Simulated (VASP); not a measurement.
The system is SiRu.

```
Si Ru
1.0
     2.91612    0.00000    0.00000
     0.00000    2.91612    0.00000
     0.00000    0.00000    2.91612
Si Ru
1 1
Direct
  0.50000 0.50000 0.50000
  0.00000 0.00000 0.00000
```

The cell comes from a database or a generator and needn't be the stable form of this composition.

```yaml
Program: VASP 6.6.1
Task: relaxation of cell and atoms
Functional: RPBE
Potentials_or_basis: VASP PAW PBE potentials, release 64 (Si, Ru_pv)
Cutoff: 600 eV
k_mesh: 14 × 14 × 14
Occupations: gaussian, width 0.1 eV
Spin: no spin polarisation
```

At the start: pressure 8.5 GPa; volume 12.40 Å³/atom.

Where does the relaxation end?

Over 4 steps the energy falls by 10.4 meV/atom and the volume is 12.80 Å³/atom (+3.3 %); space group Pm-3m (No. 221, to 0.05 Å).

Step by step:
| step | energy change (eV) | largest force (eV/Å) | pressure (GPa) | volume (Å³) |
| --- | --- | --- | --- | --- |
| 1 | 0.0000 | 0.0000 | 8.50 | 24.80 |
| 2 | 0.0488 | 0.0000 | -12.86 | 27.23 |
| 3 | -0.0208 | 0.0000 | -0.14 | 25.62 |
| 4 | -0.0208 | 0.0000 | 0.02 | 25.61 |

Final structure:
```xyz
2
Lattice="2.9475 0.0000 0.0000 0.0000 2.9475 0.0000 0.0000 0.0000 2.9475" Properties=species:S:1:pos:R:3 pbc="T T T"
Si    1.4737    1.4737    1.4737
Ru    0.0000    0.0000    0.0000
```

Caveat: the PAW data sets were made with another functional, which shifts forces and pressure a little.

Run time: the RPBE cell relaxation behind this (2 atoms in its input) needed 49 s of wall time on one MPI rank of Intel Xeon Platinum 8488C (Sapphire Rapids). Command: `mpirun -np 1 vasp_std > vasp.out`. The host was shared with other jobs, which can slow a run.
